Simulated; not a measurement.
# MgSe: the effect of functional

Crystal: MgSe.

```
Se Mg
1.0
     0.00000    2.68866    2.68866
     2.68866    0.00000    2.68866
     2.68866    2.68866    0.00000
Se Mg
1 1
Direct
  0.50000 0.50000 0.50000
  0.00000 0.00000 0.00000
```

The cell isn't the ideal one: volume scaled by 0.96.

Alike in all runs:

| Quantity | Value |
| --- | --- |
| Program | unnamed code |
| Task | single point |
| Potentials or basis | all-electron LAPW, scalar-relativistic |
| Basis error allowed | 0.001 eV/atom |
| k mesh | 8 × 8 × 8 |
| Occupations | fermi-dirac, width 0.05 eV |
| Spin | no spin polarisation |

Q: One run gave: gap on the mesh 1.73 eV; pressure 0.6 GPa. Which functional did it use?
A. r2SCAN
B. LDA
C. PBEsol

A: B.

```tsv
functional	cutoff	gap on the mesh (eV)	pressure (GPa)
LDA	200 eV (chosen from the basis error)	1.73	0.6
PBEsol	199 eV (chosen from the basis error)	1.84	2.8
r2SCAN	199 eV (chosen from the basis error)	2.57	3.8
```

A k mesh can miss the band edges.

Wall times with 2 atoms in the input: LDA single point, 1.5 s; PBEsol single point, 1.6 s; r2SCAN single point, 2.3 s. They ran on one thread of AMD EPYC 9R45 (Zen 5). Each time covers all that its run computed. The hosts were shared, and the program was a development build.
